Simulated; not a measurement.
## Relaxing CaGa2

All numbers below come from DFT PBE, scalar-relativistic, plane waves, PAW. Cutoff 420 eV, Γ-centred k mesh, Gaussian smearing, no spin polarisation in the final step.

The start is a database structure of CaGa2, space group P6_3/mmc (No. 194).

```xyz
6
Lattice="4.4433 0.0000 0.0000 -2.2216 3.8480 0.0000 0.0000 0.0000 7.3877" Properties=species:S:1:pos:R:3 pbc="T T T"
Ca    0.0000    0.0000    1.8469
Ca    0.0000    0.0000    5.5407
Ga    0.0000    2.5653    0.3142
Ga    2.2216    1.2827    4.0080
Ga    2.2216    1.2827    7.0735
Ga    0.0000    2.5653    3.3797
```

Steps on the 12×12×6 mesh (6 atoms). 4 of 5 steps are shown, and the free energy counts from the last. Trial steps that were taken back and renewals of the plane-wave basis can be among the rows.

```
step  ΔF (meV/atom) V (Å³/atom) P (GPa) largest force component (eV/Å)
   1            3.3        21.05     1.50                           0.007
   2            0.5        21.65    -0.11                           0.070
   3            0.1        21.62    -0.02                           0.015
   5            0.0        21.60     0.01                           0.001
```

A final relaxation ran on a 12×12×6 mesh. The relaxed crystal, P6_3/mmc (No. 194):

Space group P6_3/mmc (No. 194). a = 4.501 Å, b = 4.501 Å, c = 7.385 Å, α = 90.00°, β = 90.00°, γ = 120.00°
```json
{"atom": "Ca", "site": "2b", "symmetry": "-6m2", "x": "0.0000", "y": "0.0000", "z": "0.2500"}
{"atom": "Ga", "site": "4f", "symmetry": "3m.", "x": "0.3333", "y": "0.6667", "z": "0.0432"}
```

```json
{
 "Volume per atom": "21.60 Å³",
 "Density": "4.60 g/cm³",
 "Energy over the elements": "-0.52 eV/atom",
 "Gap on the 12×12×6 mesh": "0 eV (a metal)"
}
```

Formation energies are uncorrected and refer to the elements' standard structures at the same level.

The final run used a 12×12×6 mesh on its 6-atom cell and 0.10 eV smearing. The k mesh leaves about 4 meV/atom of noise in metals.

A structure relaxed within its symmetry needn't be a true minimum.

Cost: 2 runs of about 4.7 core-minutes in all, on Arm Neoverse N1 (shared hosts).